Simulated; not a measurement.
**Mn2SbAs under changes of volume**

One of the cells (19.646 Å³/atom); the others are scaled copies at fixed shape and fractional positions:

```
Sb As Mn
1.0
     3.93248    0.00000    0.00000
    -1.96624    3.40563    0.00000
     0.00000    0.00000    5.86765
Sb As Mn
1 1 2
Direct
  0.00000 0.00000 0.00000
  0.33333 0.66667 0.50000
  0.66667 0.33333 0.26474
  0.66667 0.33333 0.73526
```

The cell comes from a database or a generator and needn't be the stable form of this composition.

| Quantity | Value |
| --- | --- |
| Program | unnamed code |
| Functional | PBE |
| Potentials or basis | built-in PAW |
| Cutoff | 420 eV (not typed: the program's choice for these potentials) |
| k mesh | 8 × 8 × 5 |
| Occupations | fermi-dirac, width 0.05 eV |
| Spin | collinear spin, ferromagnetic start |
| Starting moments | [0.0, 0.0, 4.0, 4.0] μB |

| volume (Å³/atom) | energy over the lowest point (meV/atom) | pressure (GPa) | moment (μB per cell) | largest force (eV/Å) |
| --- | --- | --- | --- | --- |
| 18.467 | 0.00 | -1.1 | 6.20 | 0.323 |
| 18.860 | 4.12 | -2.3 | 6.34 | 0.268 |
| 19.253 | 11.47 | -3.4 | 6.49 | 0.219 |
| 19.646 | 20.81 | -4.0 | 6.69 | 0.167 |
| 20.039 | 31.12 | -4.7 | 6.86 | 0.128 |
| 20.432 | 43.12 | -5.5 | 6.98 | 0.107 |
| 20.825 | ? | ? | ? | ? |

**Question.** What does the run at 20.825 Å³/atom give?

**Answer.** Energy over the lowest point 57.30 meV/atom; pressure -6.3 GPa; moment 7.07 μB per cell; largest force 0.093 eV/Å.

Worked out: A Birch-Murnaghan fit of order 3 (a polynomial in V^(-2/3)) to the other rows has its minimum at 18.21 Å³/atom, just outside them, with B0 = V·E''(V) = 81 GPa (rough, since the energies scatter) at fixed shape and positions, which overstates the stiffness. It gives 55.29 meV/atom at 20.825 Å³/atom, against the run's 57.30, and -dE/dV = -5.1 GPa, against -6.3. A parabola through the other rows of the moment, of slope 0.405 μB per Å³/atom there, extrapolates to 7.16 μB, against the run's 7.07.

Energies are extrapolated to zero smearing.

Caveats: only a ferromagnetic start was run, and an antiferromagnetic order may lie lower in energy.

Cost: 7 timed runs behind this (PBE single point; inputs of 4 atoms) took 9.7 to 12 s of wall time each (median 10 s), on 2 threads of AMD EPYC 7B13 (Zen 3). Launch command: `dft run input.yaml --threads 2 --pin off --max-ram 5120MiB --backend cpu --events-out ev --progress --plain --runs-dir out`. The hosts were shared, and the program was a development build.
